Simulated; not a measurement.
# CoBr2: a relaxation, part 2 of 2

This session takes CoBr2 and sets out to find the bulk's equilibrium cell.

DFT PBEsol, scalar-relativistic, plane waves, PAW.

## 4. Full relaxation

The COD entry's cell or inner coordinates are ideal or old and differ from later refinements, so a difference from it is no clean test against experiment.

The input, input.yaml:

```yaml
crystal:
  lattice:
    - [3.6197381202, 0.0, 0.0]
    - [-1.8098690601, 3.1347851671, 0.0]
    - [0.0, 0.0, 6.1938246368]
  atoms:
    - { symbol: Co, position: [0.0, 0.0, 0.0], spin: 2.63 }
    - { symbol: Br, position: [0.3333333333, 0.6666666667, 0.2295896323], spin: 0.21 }
    - { symbol: Br, position: [0.6666666667, 0.3333333333, 0.7704103677], spin: 0.21 }
basis:
  ecutwfc: 420
kpoints:
  mp_grid: { grid: [15, 15, 8] }
hamiltonian:
  xc: pbesol
scf:
  occupations: { method: gaussian, width: 0.1 }
output:
  forces: true
  stress: true
  eigenvalues: true
  populations: true
magnetization:
  spin_polarized: true
relax:
  adjacent_minimum: "off"
  f_tol: 0.005
  max_steps: 80
  cell: { stress_tol: 0.05 }
```

Standard output:

```text
Warning: RAYON_NUM_THREADS=1 ignored (pool sized by the plan → 1); use --threads N
Engine: dft, aarch64-unknown-linux-gnu
Pseudopotentials: kind: paw
Pseudopotential: Co, paw, valence charge 17, recommended cutoff 420 eV (normal), Co.paw
Pseudopotential: Br, paw, valence charge 7, recommended cutoff 420 eV (normal), Br.paw
Functional definition: PBEsol
  exchange = pbesol_x
  correlation = pbesol_c
Crystal: 3 atoms, lattice volume = 70.282 Å³
Basis set: ecut = 420 eV, 1353 PW (Γ), exchange–correlation on 50×50×90 points (8 copies of the dense FFT grid, shifted against one another)
Bands: 22, of which v1, the nominal top of the filled ones, is band 16 counted from 1 (15 counted from 0)
Symmetry: 12 space group operations
Space group: P-3m1 (ITA 164), of the structure as read, at distance tolerance 4.1e-5 Å
Magnetic group: BNS 164.85 (UNI 1315), of the structure as read, at distance tolerance 4.1e-5 Å
k-points: 192 of 1800
Non-local potential: Co, projectors of the file, l = 0: 3, l = 1: 2, l = 2: 3, l = 3: 1
Non-local potential: Br, projectors of the file, l = 0: 2, l = 1: 2, l = 2: 2
PAW form: soft (Blöchl's): semilocal exchange-correlation on the pseudo side does not see the compensation charge
PAW frozen core: Co, regenerated for the run's functional, and the local potential with it (the file was generated under x = pbe(κ = 0.804, μ = 0.2195149727645171), c = pbe(β = 0.06672455060314922))
PAW frozen core: Br, regenerated for the run's functional, and the local potential with it (the file was generated under x = pbe(κ = 0.804, μ = 0.2195149727645171), c = pbe(β = 0.06672455060314922))
PAW one-centre angular grid: Co, 590 points (default); XC on 64 Gauss nodes
PAW one-centre angular grid: Br, 110 points (default); XC on 64 Gauss nodes
Initial density: superposition of atomic densities (chi_scale 0.1, normalization cell, long waves kept (reshape's long-wave potential 0.10 eV rms))
Starting moments: Σ|m| = 3.05 μB on 3 of 3 sites
Initial wavefunctions: pseudopotential atomic-orbital guess
Functional: x = pbesol(κ = 0.804, μ = 0.12345679012345678), c = pbesol(β = 0.046)
SCF iter   1: F=—  HF=-10565.770896 eV  |F-HF|=—  |Δ(HF+E_count)|=         —  Δρ=3.55e-2 (↑2.65e-2 ↓3.55e-2)  dr2=4.15e0  dr2_m=7.41e-2  M=2.888 μB ∫|m|=2.891 μB  β_m=0.30  ethr=3.10e-3  ⟨swp⟩=6.2  Hψ=41197  notcnv=0
Mixer restart at iter 1: flushing history
preconditioner: auto → Kerker (q_TF=auto, 2.380 Å⁻¹)  [metal: Δε(μ)=0.002 eV  Ē_g=10.498 eV  σ=0.100 eV  W_gap=0.01  n_scr=22 (ndim 8)  ℏωp=21.2 eV  f_vac=0.053  D(μ)=8.28/eV (n_scr^D=134)]
spin=Collinear: Kerker preconditioning applied to the charge; magnetization (m = ρ↑ − ρ↓) channel mixes plain (no charge-response kernel on spin).
SCF iter   2: F=—  HF=-10566.367937 eV  |F-HF|=—  |Δ(HF+E_count)|=   5.97e-1  Δρ=2.17e-2 (↑1.16e-2 ↓2.17e-2)  dr2=1.79e0  dr2_m=4.02e-2  M=2.895 μB ∫|m|=2.901 μB  β_m=0.45  ethr=3.10e-3  ⟨swp⟩=2.8  Hψ=17276  notcnv=0  defer=680
SCF iter   3: F=—  HF=-10566.662811 eV  |F-HF|=—  |Δ(HF+E_count)|=   2.95e-1  Δρ=1.18e-2 (↑5.69e-3 ↓1.18e-2)  dr2=6.70e-1  dr2_m=1.24e-2  M=2.849 μB ∫|m|=2.861 μB  β_m=0.53  ethr=3.10e-3  ⟨swp⟩=2.4  Hψ=12667  notcnv=0  defer=677
SCF iter   4: F=—  HF=-10566.574390 eV  |F-HF|=—  |Δ(HF+E_count)|=   8.84e-2  Δρ=7.19e-3 (↑5.97e-3 ↓7.19e-3)  dr2=1.06e-1  dr2_m=1.46e-3  M=2.848 μB ∫|m|=2.875 μB  β_m=0.76  ethr=2.16e-3  ⟨swp⟩=3.0  Hψ=13826  notcnv=0  defer=677
SCF iter   5: F=—  HF=-10566.653624 eV  |F-HF|=—  |Δ(HF+E_count)|=         —  Δρ=1.01e-2 (↑3.19e-3 ↓1.01e-2)  dr2=4.74e-2  dr2_m=2.53e-2  M=2.977 μB ∫|m|=2.999 μB  β_m=0.76  ethr=3.43e-4  ⟨swp⟩=2.0  Hψ=15265  notcnv=0  defer=676
Mixer restart at iter 5: flushing history
SCF iter   6: F=—  HF=-10566.665877 eV  |F-HF|=—  |Δ(HF+E_count)|=   1.23e-2  Δρ=5.36e-3 (↑5.36e-3 ↓2.09e-3)  dr2=2.00e-2  dr2_m=2.79e-3  M=2.976 μB ∫|m|=2.998 μB  β_m=0.77  ethr=1.53e-4  ⟨swp⟩=2.0  Hψ=16385  notcnv=0  defer=676
SCF iter   7: F=—  HF=-10566.662977 eV  |F-HF|=—  |Δ(HF+E_count)|=   2.90e-3  Δρ=4.69e-3 (↑1.94e-3 ↓4.69e-3)  dr2=2.07e-2  dr2_m=1.45e-3  M=2.988 μB ∫|m|=3.012 μB  β_m=0.68  ethr=6.46e-5  ⟨swp⟩=2.0  Hψ=19047  notcnv=0  defer=675
SCF iter   8: F=—  HF=-10566.660032 eV  |F-HF|=—  |Δ(HF+E_count)|=   2.95e-3  Δρ=1.36e-3 (↑4.07e-4 ↓1.36e-3)  dr2=2.41e-3  dr2_m=2.42e-4  M=2.983 μB ∫|m|=3.007 μB  β_m=0.84  ethr=6.46e-5  ⟨swp⟩=2.3  Hψ=13624  notcnv=0  defer=675
SCF iter   9: F=—  HF=-10566.660757 eV  |F-HF|=—  |Δ(HF+E_count)|=   7.26e-4  Δρ=3.72e-4 (↑2.63e-4 ↓3.72e-4)  dr2=4.83e-4  dr2_m=3.34e-5  M=2.981 μB ∫|m|=3.004 μB  β_m=0.92  ethr=7.76e-6  ⟨swp⟩=2.2  Hψ=13391  notcnv=0  defer=673
SCF iter  10: F=—  HF=-10566.660932 eV  |F-HF|=—  |Δ(HF+E_count)|=   1.74e-4  Δρ=5.09e-4 (↑1.13e-4 ↓5.09e-4)  dr2=1.73e-4  dr2_m=3.01e-5  M=2.984 μB ∫|m|=3.008 μB  β_m=0.96  ethr=1.56e-6  ⟨swp⟩=2.3  Hψ=12887  notcnv=0  defer=673
SCF iter  11: F=—  HF=-10566.660975 eV  |F-HF|=—  |Δ(HF+E_count)|=   4.37e-5  Δρ=1.47e-4 (↑7.47e-5 ↓1.47e-4)  dr2=2.47e-5  dr2_m=1.48e-6  M=2.984 μB ∫|m|=3.008 μB  β_m=0.98  ethr=5.59e-7  ⟨swp⟩=2.0  Hψ=12355  notcnv=0  defer=673
SCF iter  12: F=—  HF=-10566.660978 eV  |F-HF|=—  |Δ(HF+E_count)|=   3.22e-6  Δρ=5.90e-5 (↑9.95e-6 ↓5.90e-5)  dr2=2.16e-6  dr2_m=5.38e-7  M=2.984 μB ∫|m|=3.008 μB  β_m=0.99  ethr=7.98e-8  ⟨swp⟩=2.8  Hψ=14542  notcnv=0  defer=673
SCF iter  13: F=—  HF=-10566.660980 eV  |F-HF|=—  |Δ(HF+E_count)|=   2.01e-6  Δρ=4.55e-5 (↑1.16e-5 ↓4.55e-5)  dr2=1.51e-6  dr2_m=2.10e-7  M=2.984 μB ∫|m|=3.008 μB  β_m=1.00  ethr=6.98e-9  ⟨swp⟩=2.1  Hψ=14187  notcnv=0  defer=673
SCF iter  14: F=—  HF=-10566.660981 eV  |F-HF|=—  |Δ(HF+E_count)|=   2.03e-7  Δρ=6.10e-6 (↑3.63e-6 ↓6.10e-6)  dr2=4.37e-8  dr2_m=4.82e-9  M=2.984 μB ∫|m|=3.008 μB  β_m=1.00  ethr=4.88e-9  ⟨swp⟩=2.4  Hψ=13864  notcnv=0  defer=673
SCF iter  15: F=-10566.660981 eV  HF=-10566.660981 eV  |F-HF|=7.85e-9  |Δ(HF+E_count)|=   7.83e-8  Δρ=2.53e-6 (↑2.09e-6 ↓2.53e-6)  dr2=7.49e-9  dr2_m=1.66e-9  M=2.984 μB ∫|m|=3.008 μB  ethr=1.41e-10  ⟨swp⟩=9.3  Hψ=42064  notcnv=0
SCF 1 converged in 15 iterations: F = -10566.660981 eV  dr2 = 7.49e-9
relax step   1: F+E_penalty+E_count = -10566.66098077 eV  Δ(F+E_penalty+E_count) = +0.000e0 eV  max|allowed force component| = 5.904e-3 eV/Å  Δτ_max = 0.0000 Å  P = +0.060 GPa  Ω = 70.282 Å³  (15 SCF iters, dr2 threshold 1.00e-7 eV, accepted)
[... 14 lines left out ...]
relax step   2: F+E_penalty+E_count = -10566.66146595 eV  Δ(F+E_penalty+E_count) = -4.852e-4 eV  max|allowed force component| = 6.521e-3 eV/Å  Δτ_max = 0.0103 Å  P = +0.062 GPa  Ω = 70.751 Å³  energy of the carried Pulay correction = -1.274e-4 eV  (7 SCF iters, dr2 threshold 1.25e-7 eV, accepted)
[... 13 lines left out ...]
relax step   3: F+E_penalty+E_count = -10566.66185372 eV  Δ(F+E_penalty+E_count) = -3.878e-4 eV  max|allowed force component| = 2.321e-3 eV/Å  Δτ_max = 0.0149 Å  P = +0.018 GPa  Ω = 71.547 Å³  energy of the carried Pulay correction = -3.420e-4 eV  (8 SCF iters, dr2 threshold 1.10e-7 eV, accepted)
[... 15 lines left out ...]
relax step   4: F+E_penalty+E_count = -10566.66182144 eV  Δ(F+E_penalty+E_count) = +3.228e-5 eV  max|allowed force component| = 1.036e-3 eV/Å  Δτ_max = 0.0037 Å  P = +0.008 GPa  Ω = 71.739 Å³  energy of the carried Pulay correction = -3.932e-4 eV  (11 SCF iters, accepted)
[... 19 lines left out ...]
relax step   5: F+E_penalty+E_count = -10566.66223716 eV  Δ(F+E_penalty+E_count) = -4.157e-4 eV  max|allowed force component| = 9.933e-4 eV/Å  Δτ_max = 0.0000 Å  P = +0.013 GPa  Ω = 71.739 Å³  stress off target by 2.12e-2 GPa  SCF on the basis re-selected at this cell (its energy is not comparable with the rows above)  (15 SCF iters)
basis re-selected at this cell: Δ(F+E_penalty+E_count) = -4.157e-4 eV, ΔP = +0.005 GPa vs the last step (what re-selecting the basis moved, of the pressure what is left beyond the Pulay correction that the steps carried, after the strain that the cell walked since its last selection, with what the two solves' SCF thresholds leave and, on support functions, any second-order correction that the steps lacked; it is no measure of the basis error at this ecutwfc). This SCF's stress stands 2.12e-2 GPa from its target on what of the cell is left free (relax.cell.stress_tol is 5.00e-2 GPa) and its largest allowed force component is 9.93e-4 eV/Å (relax.f_tol is 5.00e-3 eV/Å): within both
SCF converged after 15 iterations
Magnetization: 2.9834 μB (16.9917 up, 14.0083 down)
Absolute magnetization: 3.0061 μB (∫|ρ↑−ρ↓|, with the PAW one-centre terms)
Spin contamination: 0.0098 ħ² per cell (⟨S²⟩ above its minimum at these occupations)
Per-site moments (μB) at R_I (Å): [(2.403059456669455, 1.0426470139931066), (0.19700620041357242, 1.0426470139931066), (0.19700620041357217, 1.0426470139931066)]
Free energy (F): -10566.662237 eV
Harris-Foulkes:  -10566.662237 eV  (|F-HF|=5.46e-12)
Internal energy: -10566.631249 eV  (E = F + TS)
E sigma→0 (E₀):  -10566.646743 eV
Entropy (-TS):   -0.030988 eV (-10.329 meV/atom)
Fermi energy:    5.779843 eV
--- Per-component energies (eV) ---
  E_band       = -470.841895
  E_kinetic    = 712.083879
  E_local      = -5658.104071  (includes V_loc(G=0)·N_el)
  E_nonlocal   = 607.713808
  E_hartree    = 2395.357032
  E_xc         = -676.797478
  E_vxc        = -406.968812  (∫ρ·V_xc dr)
  E_paw        = -5892.694068  (= ΣΔE_a)
  E_vpaw       = -516.280822  (= ΣTr[D̂ρ^β])
  E_aug_tail   = 0.000067  (compensation charges beyond the density's cutoff)
  E_ewald      = -2054.563378
  E_core_change = 0.372960  (= ΣΔE_core)
  E_smearing   = -0.030988  (= −TS)
  E_closure    = -0.000000  (closes the sum)
  Σ components = -10566.662237   (vs F -10566.662237, Δ=0.00e0)
--- Forces (eV/Å), atoms counted from 1 ---
  atom   1  Co    -0.00000000    -0.00000000     0.00000000
  atom   2  Br     0.00000000     0.00000000     0.00099328
  atom   3  Br    -0.00000000     0.00000000    -0.00099328
  max |Σ_I F_I| component: 6.48e-17 eV/Å
--- Stress (GPa, compression-positive) ---
        0.008830       0.000000      -0.000000
        0.000000       0.008830       0.000000
       -0.000000       0.000000       0.021214
  P = ⅓ Tr σ = 0.0130 GPa (0.130 kbar)
--- Band table (eV; the first three rows and the last of 384) ---
  k-point 0 ↑: bands = ["-90.3001", "-53.9454", "-53.6037", "-53.6037", "-10.1715", "-9.2820", "0.0885", "1.6309", "1.6309", "3.3986", "3.4658", "3.4658", "4.1575", "4.3537", "4.3537", "5.7122", "5.7122", "9.2641", "10.7322", "13.8809", "13.8809", "14.7034"]
  k-point 1 ↑: bands = ["-90.3001", "-53.9454", "-53.6037", "-53.6037", "-10.1597", "-9.2989", "0.1570", "1.6321", "1.6321", "3.3824", "3.4658", "3.4658", "4.0140", "4.3458", "4.3458", "5.7212", "5.7212", "9.4552", "10.7486", "13.8615", "13.8615", "14.5608"]
  k-point 2 ↑: bands = ["-90.3001", "-53.9454", "-53.6037", "-53.6037", "-10.1292", "-9.3417", "0.3406", "1.6350", "1.6350", "3.2926", "3.4659", "3.4659", "3.7230", "4.3268", "4.3268", "5.7424", "5.7424", "9.9234", "10.7878", "13.8162", "13.8162", "14.2000"]
  k-point 191 ↓: bands = ["-87.4940", "-51.0598", "-50.9311", "-50.9311", "-8.8084", "-8.8084", "0.8658", "1.2000", "1.2000", "2.1572", "3.1346", "3.1346", "5.6344", "5.7324", "5.7324", "7.2134", "7.2134", "11.9409", "12.5513", "12.5513", "13.9933", "15.8384"]
--- Relaxed structure (4 steps of the walk, 4 accepted, 1 SCFs on fresh bases) ---
  F+E_penalty+E_count = -10566.66223716 eV   max|allowed force component| = 9.933e-4 eV/Å   (the final SCF, on the basis selected at the relaxed cell)
  cell:  # Å, volume = 71.7386 Å³
    - [3.615766901775671, -1.216285474625759e-32, 5.8599991552709274e-18]
    - [-1.8078834508878354, 3.131345991100684, -2.9299995776354606e-18]
    - [1.0027191452670918e-17, -4.3165973208279844e-32, 6.33609525522594]
  atoms:
    - { symbol: Co, position: [-2.7695297688810364e-34, -6.826375800406855e-36, -7.773589249461925e-36] }
    - { symbol: Br, position: [0.33333333333333337, 0.6666666666666667, 0.22492188807815608] }
    - { symbol: Br, position: [0.6666666666666665, 0.33333333333333337, 0.7750781119218438] }
--- Löwdin populations: 3 sites ---
  site symbol       q [e]    m [muB]
     0     Co     16.1986     2.3678
     1     Br      7.2963     0.3131
     2     Br      7.2963     0.3131
  spilling = 0.006731 (of n_electrons = 31.000000)
```

It took 4 min on 1 thread of an Arm CPU, shared host; peak memory 0.68 GiB.

Step by step:

| step | energy from step 1 (eV/cell) | largest force component (eV/Å) | pressure (GPa) | volume (Å³) |
| --- | --- | --- | --- | --- |
| 1 | 0.0000 | 0.0059 | 0.06 | 70.28 |
| 2 | -0.0005 | 0.0065 | 0.06 | 70.75 |
| 3 | -0.0009 | 0.0023 | 0.02 | 71.55 |
| 4 | -0.0008 | 0.0010 | 0.01 | 71.74 |
| 5 | -0.0013 | 0.0010 | 0.01 | 71.74 |

Step 1 is the start. Step 5 repeats the geometry before it on a plane-wave basis chosen anew for that cell, so its energy need not be comparable with the rows above.

|  | before | after | change |
| --- | --- | --- | --- |
| a (Å) | 3.620 | 3.616 | -0.1 % |
| b (Å) | 3.620 | 3.616 | -0.1 % |
| c (Å) | 6.194 | 6.336 | +2.3 % |
| volume (Å³/atom) | 23.43 | 23.91 | +2.1 % |
| shortest distance (Å) | 2.528 | 2.528 | 0.0 % |
| space group (0.01 Å) | P-3m1 | P-3m1 | same |

The run keeps the 12 symmetry operations of the start, so it could not have lowered the symmetry.

Per atom:

| atom | moment in the atom's sphere (μB) | Löwdin electrons |
| --- | --- | --- |
| Co1 | 2.40 | 16.20 |
| Br2 | 0.20 | 7.30 |
| Br3 | 0.20 | 7.30 |

The Löwdin counts miss 0.21 of the 31 electrons, which the atomic orbitals do not span, so they are no charges.

## 5. What came out

This closing draws on all 2 parts. Changes of volume or cell count from the first structure of part 1.

```
                                                                     quantity                                                                       value
                                                           bulk: relaxed cell  a = 3.616 Å, b = 3.616 Å, c = 6.336 Å, α = 90.00°, β = 90.00°, γ = 120.00°
                                                   bulk: space group (0.01 Å)                                                             P-3m1 (No. 164)
                                                                 bulk: volume                                                               23.91 Å³/atom
bulk: formation energy (elements from runs with the same settings, not shown)                                                               -0.24 eV/atom
                                                           bulk: total moment                                                                2.98 μB/cell
```

In words: Relaxation lowered the bulk's volume by 3.4 %. The shape changed too: the edges of the input's cell moved by -3.0, -3.0, +2.7 %. Semilocal functionals without U can misjudge the magnetic state of such a compound. Layers here are held mostly by dispersion, which this level lacks, so their spacing and the stiffness across them are unreliable there.
